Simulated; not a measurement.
# CuAu3: the effect of functional

Crystal: CuAu3.

```
CELL_PARAMETERS angstrom
3.89875 0.00000 0.00000
0.00000 3.89875 0.00000
0.00000 0.00000 3.89875
ATOMIC_POSITIONS crystal
Au 0.50000 0.50000 0.00000
Au 0.50000 0.00000 0.50000
Au 0.00000 0.50000 0.50000
Cu 0.00000 0.00000 0.00000
```

The cell isn't the ideal one: volume scaled by 0.94.

Alike in all runs:

```yaml
Program: an electronic-structure code
Task: single point
Potentials_or_basis: all-electron LAPW, scalar-relativistic
Cutoff: 256 eV (chosen from the basis error)
Basis_error_allowed: 0.002 eV/atom
k_mesh: 7 × 7 × 7
Occupations: fermi-dirac, width 0.05 eV
Spin: no spin polarisation
```

```tsv
functional	pressure (GPa)
LDA	6.0
PBEsol	11.5
r2SCAN	?
```

Problem. What does the run with functional r2SCAN give?

Solution. Pressure 16.4 GPa.

Cost: 3 timed runs behind this (inputs of 4 atoms) needed 26 to 34 s of wall time each, on 2 threads of Arm Neoverse V1. The hosts were shared with other jobs. The program was a development build.
